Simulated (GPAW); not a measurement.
Ni:

```xyz
1
Lattice="0.0000 1.7376 1.7376 1.7376 0.0000 1.7376 1.7376 1.7376 0.0000" Properties=species:S:1:pos:R:3 pbc="T T T"
Ni    0.0000    0.0000    0.0000
```

```yaml
Program: GPAW 26.7.0
Task: relaxation of cell and atoms
Functional: revPBE
Potentials_or_basis: the program's PAW data sets (release 1.2.1) made for this functional
Cutoff: 600 eV
Basis: pw
k_mesh: 13 × 13 × 13
Occupations: fermi-dirac, width 0.05 eV
Spin: collinear spin, ferromagnetic start
Starting_moments: "[1.0] μB"
```

At the start: pressure 15.3 GPa; volume 10.49 Å³/atom.

Task: Where does the relaxation end?

Result: Over 7 steps the energy falls by 32.3 meV/atom and the volume is 11.24 Å³/atom (+7.1 %); space group Fm-3m (No. 225, to 0.05 Å); moment 0.64 μB per cell.

The path:
| step | energy change (eV) | largest force (eV/Å) | pressure (GPa) | volume (Å³) |
| --- | --- | --- | --- | --- |
| 1 | 0.0000 | 0.0000 | 15.30 | 10.49 |
| 2 | -0.0228 | 0.0000 | 7.86 | 10.81 |
| 3 | -0.0318 | 0.0000 | -1.66 | 11.32 |
| 4 | -0.0319 | 0.0000 | -1.49 | 11.31 |
| 5 | -0.0321 | 0.0000 | -1.19 | 11.29 |
| 6 | -0.0322 | 0.0000 | -0.75 | 11.27 |
| 7 | -0.0323 | 0.0000 | -0.24 | 11.24 |

Final structure:
```
Ni
1.0
     0.00000    1.77769    1.77769
     1.77769    0.00000    1.77769
     1.77769    1.77769    0.00000
Ni
1
Direct
  0.00000 0.00000 0.00000
```

Caveat: each step starts from the last one's moments, so a moment once lost doesn't come back; the stock nickel data set gives pressures a few GPa off other programs; the real-space grid changes only in steps as the cell moves.

Run time: the revPBE cell relaxation behind this needed 99 s on one thread of Intel Xeon Platinum 8488C (Sapphire Rapids). The host was shared with other jobs.
